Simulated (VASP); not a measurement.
# Cu6O5 in VASP: reference runs

Reference runs on Cu6O5: the cell as given.

Program: VASP 6.6.1. These are calculated values, not measurements. Logs are shortened: lines on timing, memory, paths and dates and some standing lists are left out, and cuts for length are marked.

**1. The undisturbed crystal**

The cell holds a slab with vacuum, 11 atoms: a = 2.933 Å, b = 2.933 Å, c = 27.890 Å, α = 90.00°, β = 90.00°, γ = 94.49°.

**2. Single point, PBE (the (0 0 1) slab of CuO, cut from the database cell, not relaxed)**

Input file INCAR:

```
SYSTEM = Cu6O5
ALGO = Normal ; DIPOL = 0.5 0.5 0.500
EDIFF = 1E-7 ; ENCUT = 520
GGA = PE ; IDIPOL = 3
ISIF = 2 ; ISMEAR = -1
LASPH = .TRUE. ; LCHARG = .FALSE.
LDIPOL = .TRUE. ; LREAL = .FALSE.
LWAVE = .FALSE. ; NBANDS = 59
NELM = 80 ; PREC = Accurate
SIGMA = 0.05
```

Input file KPOINTS:

```
k-points
0
G
  9 9 1
  0 0 0
```

Input file POSCAR:

```
Cu6O5
1.0
    2.9328708085      0.0000000000      0.0000000000
   -0.2297489625      2.9238581692      0.0000000000
    0.0000000000      0.0000000000     27.8898200000
Cu O
6 5
Direct
    0.5000000000      0.0000000000      0.2689153247
    0.0000000000      0.5000000000      0.3613491948
    0.5000000000      0.0000000000      0.4537830649
    0.0000000000      0.5000000000      0.5462169351
    0.5000000000      0.0000000000      0.6386508052
    0.0000000000      0.5000000000      0.7310846753
    0.5000000000      0.5000000000      0.3151322597
    0.5000000000      0.5000000000      0.4075661299
    0.5000000000      0.5000000000      0.5000000000
    0.5000000000      0.5000000000      0.5924338701
    0.5000000000      0.5000000000      0.6848677403
```

Potentials or basis: VASP PAW PBE potentials, release 64 (Cu, O).

On the command line:

```console
> cat potpaw_PBE.64/Cu/POTCAR potpaw_PBE.64/O/POTCAR > POTCAR
> mpirun -np 1 vasp_std > vasp.out
```

OUTCAR:

```text
SYSTEM = Cu6O5
   EDIFF = 1E-7
   ENCUT = 520
   GGA = PE
   ISIF = 2
   ISMEAR = -1
   LASPH = .TRUE.
   LREAL = .FALSE.
   NELM = 80
   PREC = Accurate

 ion  position               nearest neighbor table
   1  0.500  0.000  0.269-   7 1.95   7 1.95
   2  0.000  0.500  0.361-   7 1.95   8 1.95   7 1.95   8 1.95
   3  0.500  0.000  0.454-   8 1.95   8 1.95   9 1.95   9 1.95
   4  0.000  0.500  0.546-  10 1.95  10 1.95   9 1.95   9 1.95
   5  0.500  0.000  0.639-  10 1.95  11 1.95  10 1.95  11 1.95
   6  0.000  0.500  0.731-  11 1.95  11 1.95
   7  0.500  0.500  0.315-   1 1.95   1 1.95   2 1.95   2 1.95
   8  0.500  0.500  0.408-   3 1.95   3 1.95   2 1.95   2 1.95
   9  0.500  0.500  0.500-   4 1.95   4 1.95   3 1.95   3 1.95
  10  0.500  0.500  0.592-   4 1.95   4 1.95   5 1.95   5 1.95
  11  0.500  0.500  0.685-   6 1.95   6 1.95   5 1.95   5 1.95

  LATTYP: Found a base centered orthorhombic cell.
 ALAT       =     3.9819360000
 B/A-ratio  =     1.0816597755
 C/A-ratio  =     7.0040854499

  Lattice vectors:

 A1 = (   2.9328708085,   0.0000000000,   0.0000000000)
 A2 = (  -0.2297489625,   2.9238581692,   0.0000000000)
 A3 = (   0.0000000000,   0.0000000000,  27.8898200000)

Analysis of symmetry for initial positions (statically):
=====================================================================
 Subroutine PRICEL returns:
 Original cell was already a primitive cell.

 Routine SETGRP: Setting up the symmetry group for a
 base centered orthorhombic supercell.

 Subroutine GETGRP returns: Found  4 space group operations
 (whereof  4 operations were pure point group operations)
 out of a pool of  8 trial point group operations.

The static configuration has the point symmetry D_2 .

Analysis of symmetry for dynamics (positions and initial velocities):
=====================================================================
 Subroutine PRICEL returns:
 Original cell was already a primitive cell.

 Routine SETGRP: Setting up the symmetry group for a
 base centered orthorhombic supercell.

 Subroutine GETGRP returns: Found  4 space group operations
 (whereof  4 operations were pure point group operations)
 out of a pool of  8 trial point group operations.

The dynamic configuration has the point symmetry D_2 .

 Subroutine INISYM returns: Found  4 space group operations
 (whereof  4 operations are pure point group operations),
 and found     1 'primitive' translations

----------------------------------------------------------------------------------------

                                     Primitive cell

  volume of cell :     239.1635

  direct lattice vectors                    reciprocal lattice vectors
     2.932870809  0.000000000  0.000000000     0.340962854  0.026791950  0.000000000
    -0.229748962  2.923858169  0.000000000     0.000000000  0.342013854  0.000000000
     0.000000000  0.000000000 27.889820000     0.000000000  0.000000000  0.035855377

  length of vectors
     2.932870809  2.932870809 27.889820000     0.342013854  0.342013854  0.035855377

  position of ions in fractional coordinates (direct lattice)
     0.500000000  0.000000000  0.268915325
     0.000000000  0.500000000  0.361349195
     0.500000000  0.000000000  0.453783065
     0.000000000  0.500000000  0.546216935
     0.500000000  0.000000000  0.638650805
     0.000000000  0.500000000  0.731084675
     0.500000000  0.500000000  0.315132260
     0.500000000  0.500000000  0.407566130
     0.500000000  0.500000000  0.500000000
     0.500000000  0.500000000  0.592433870
     0.500000000  0.500000000  0.684867740

  ion indices of the primitive-cell ions
   primitive index   ion index
                 1           1
                 2           2
                 3           3
                 4           4
                 5           5
                 6           6
                 7           7
                 8           8
                 9           9
                10          10
                11          11

----------------------------------------------------------------------------------------

 KPOINTS: k-points

Automatic generation of k-mesh.
 Grid dimensions read from file:
 generate k-points for:    9    9    1

 Generating k-lattice:

  Cartesian coordinates                     Fractional coordinates (reciprocal lattice)
     0.037884762  0.002976883  0.000000000     0.111111111  0.000000000  0.000000000
     0.000000000  0.038001539  0.000000000     0.000000000  0.111111111  0.000000000
     0.000000000  0.000000000  0.035855377     0.000000000  0.000000000  1.000000000

  Length of vectors
     0.038001539  0.038001539  0.035855377

  Shift w.r.t. Gamma in fractional coordinates (k-lattice)
     0.000000000  0.000000000  0.000000000

 Subroutine IBZKPT returns following result:
 ===========================================

 Found     25 irreducible k-points:

 Following reciprocal coordinates:
            Coordinates               Weight
  0.000000  0.000000  0.000000      1.000000
  0.111111  0.000000  0.000000      4.000000
  0.222222  0.000000  0.000000      4.000000
  0.333333 -0.000000  0.000000      4.000000
  0.444444  0.000000  0.000000      4.000000
  0.111111  0.111111  0.000000      2.000000
[... 16 lines left out ...]
 -0.333333  0.333333  0.000000      2.000000
  0.444444  0.444444  0.000000      2.000000
   k-points           NKPTS =     25   k-points in BZ     NKDIM =     25   number of bands    NBANDS=     59
   number of dos      NEDOS =    301   number of ions     NIONS =     11
   total plane-waves  NPLWV = 120960
   dimension x,y,z NGX =    24 NGY =   24 NGZ =  210
   dimension x,y,z NGXF=    48 NGYF=   48 NGZF=  420
   ions per type =               6   5
   NGX,Y,Z   is equivalent  to a cutoff of  13.60, 13.60, 12.52 a.u.
   NGXF,Y,Z  is equivalent  to a cutoff of  27.21, 27.21, 25.04 a.u.
 SYSTEM =  Cu6O5
   PREC   = accura    normal or accurate (medium, high low for compatibility)
   ISTART =      0    job   : 0-new  1-cont  2-samecut
   ICHARG =      2    charge: 1-file 2-atom 10-const
   ISPIN  =      1    spin polarized calculation?
   LNONCOLLINEAR =      F non collinear calculations
   LSORBIT =      F    spin-orbit coupling
   LASPH  =      T    aspherical Exc in radial PAW
   ENCUT  =  520.0 eV  38.22 Ry    6.18 a.u.   5.45  5.45 51.86*2*pi/ulx,y,z
   NELM   =     80;   NELMIN=  2; NELMDL= -5     # of ELM steps
   EDIFF  = 0.1E-06   stopping-criterion for ELM
   LREAL  =      F    real-space projection
   EDIFFG = 0.1E-05   stopping-criterion for IOM
   NSW    =      0    number of steps for IOM
   IBRION =     -1    ionic relax: 0-MD 1-quasi-New 2-CG
   NFREE  =      0    steps in history (QN), initial steepest desc. (CG)
   ISIF   =      2    stress and relaxation
   ISYM   =      2    0-nonsym 1-usesym 2-fastsym
   POTIM  = 0.5000    time-step for ionic-motion
   TEBEG  =    0.0;   TEEND  =   0.0 temperature during run
   PSTRESS=    0.0 pullay stress
   NELECT =      96.0000    total number of electrons
   NUPDOWN=      -1.0000    fix difference up-down
   EMIN   =  10.00;   EMAX   =-10.00  energy-range for DOS
   EFERMI =   0.00;   METHOD = LEGACY
   ISMEAR =    -1;   SIGMA  =   0.05  broadening in eV -4-tet -1-fermi 0-gaus
   EFERMI_NEDOS =   21; number of points for ismear=-14 and -15
   IALGO  =     38    algorithm
   IMIX   =      4    mixing-type and parameters
     AMIX     =   0.40;   BMIX     =  1.00
     AMIX_MAG =   1.60;   BMIX_MAG =  1.00
  volume/ion in A,a.u.               =      21.74       146.72
  Fermi-wavevector in a.u.,A,eV,Ry     =   1.207629  2.282088 19.842304  1.458368
  Thomas-Fermi vector in A             =   2.343261
   LORBIT       =      0    0 simple, 1 ext, 2 COOP (PROOUT), +10 PAW based schemes
   GGA     = PE    functional components
   LHFCALC =     F    Hartree Fock is set to
   AEXX    =    0.0000 exact exchange contribution
   IVDW    =     0    specifies the selected vdW correction
   LEPSILON=     F    determine dielectric tensor
   LRPA    =     F    only Hartree local field effects (RPA)
 non-spin polarized calculation
  energy-cutoff  :      520.00
  volume of cell :      239.16
 maximum number of plane-waves:      6495
 NGX is ok and might be reduce to    24
   NGX = 11   NGY = 11   NGZ =103

 number of electron      95.9999992 magnetization

 dipolmoment           0.000000      0.000000     -0.000000 electrons x Angstroem

 Free energy of the ion-electron system (eV)
  ---------------------------------------------------
  ext. energy  EPLUGINS =         0.00000000
  ---------------------------------------------------
  free energy    TOTEN  =       -50.86738564 eV

  energy without entropy =      -50.80881995  energy(sigma->0) =      -50.83810280

 E-fermi :   0.4150     XC(G=0):  -6.6333

 val. band max:        0.3670581604   @ k =   0.3333   0.3333   0.0000
 cond. band min:       0.4159038825   @ k =   0.2222   0.0000   0.0000
 fundamental gap:      0.0488457221
 Fermi energy:         0.4150425704

 k-point     1 :       0.0000    0.0000    0.0000
  band No.  band energies     occupation
      1     -19.2775      2.00000
      2     -19.0235      2.00000
      3     -18.6864      2.00000
      4     -18.3612      2.00000
      5     -18.1444      2.00000
      6      -7.4344      2.00000
[... 51 lines left out ...]
     58       5.6281      0.00000
     59       5.7682      0.00000

 k-point     2 :       0.1111    0.0000    0.0000
  band No.  band energies     occupation
      1     -19.2154      2.00000
      2     -18.9682      2.00000
      3     -18.6403      2.00000
      4     -18.3267      2.00000
      5     -18.1203      2.00000
      6      -7.3275      2.00000
[... 1360 lines left out ...]
      3     -17.9605      2.00000
      4     -17.8298      2.00000
      5     -17.7823      2.00000
      6      -6.1682      2.00000
[... 51 lines left out ...]
     58       7.0440      0.00000
     59       8.0981      0.00000

 [... further k-points ...]

------------------------ aborting loop because EDIFF is reached ----------------------------------------

 vacuum level on the upper side and lower side of the slab       (xc-potential included)        -0.127        -0.127

  FORCE on cell =-STRESS in cart. coord.  units (eV):
  Direction    XX          YY          ZZ          XY          YZ          ZX
  --------------------------------------------------------------------------------------
  -------------------------------------------------------------------------------------
  Total       -0.2647733     -0.2248655     -0.7130501      0.2539396      0.0000000      0.0000000
  in kB       -1.7737394     -1.5063936     -4.7767848      1.7011635      0.0000000      0.0000000
  external PRESSURE =      -2.6856393 kB  Pullay stress =       0.0000000 kB

 VOLUME and BASIS-vectors are now :
 -----------------------------------------------------------------------------
  energy-cutoff  :      520.00
  volume of cell :      239.16
      direct lattice vectors                 reciprocal lattice vectors
     2.932870809  0.000000000  0.000000000     0.340962854  0.026791950  0.000000000
    -0.229748962  2.923858169  0.000000000     0.000000000  0.342013854  0.000000000
     0.000000000  0.000000000 27.889820000     0.000000000  0.000000000  0.035855377

 POSITION                                       TOTAL-FORCE (eV/Angst)
 -----------------------------------------------------------------------------------
      1.46644      0.00000      7.50000        -0.000000      0.000000      0.459852
     -0.11487      1.46193     10.07796         0.000000      0.000000     -0.269522
      1.46644      0.00000     12.65593        -0.000000      0.000000      0.001364
     -0.11487      1.46193     15.23389         0.000000      0.000000     -0.001364
      1.46644      0.00000     17.81186         0.000000      0.000000      0.269522
     -0.11487      1.46193     20.38982         0.000000      0.000000     -0.459852
      1.35156      1.46193      8.78898        -0.000000      0.000000     -0.323214
      1.35156      1.46193     11.36695        -0.000000      0.000000      0.013417
      1.35156      1.46193     13.94491        -0.000000      0.000000     -0.000000
      1.35156      1.46193     16.52287        -0.000000      0.000000     -0.013417
      1.35156      1.46193     19.10084         0.000000      0.000000      0.323214
 -----------------------------------------------------------------------------------
    total drift:                               -0.000000      0.000000     -0.000000

  FREE ENERGIE OF THE ION-ELECTRON SYSTEM (eV)
  ---------------------------------------------------
  free  energy   TOTEN  =       -50.8673856440 eV

  energy  without entropy=      -50.8088199495  energy(sigma->0) =      -50.83810280

 vacuum level on the upper side and lower side of the slab         4.938         4.938
```

Run time: 11 min. Hardware: 1 thread of Intel Xeon Platinum 8488C (Sapphire Rapids), shared host; peak memory 0.5 GiB.

Results:

* Free energy: -50.8674 eV
* Largest force: 0.460 eV/Å
* Band gap on the k mesh: none (metal or under the smearing width)

Forces on the atoms (eV/Å):
```
Cu   0.000  0.000  0.460
Cu   0.000  0.000 -0.270
Cu   0.000  0.000  0.001
Cu   0.000  0.000 -0.001
Cu   0.000  0.000  0.270
Cu   0.000  0.000 -0.460
O    0.000  0.000 -0.323
O    0.000  0.000  0.013
O    0.000  0.000  0.000
O    0.000  0.000 -0.013
O    0.000  0.000  0.323
```

Caveat: the run has no spin polarisation; semilocal functionals often make such compounds metallic where correlation or magnetic order opens a gap, which also shifts bond lengths.
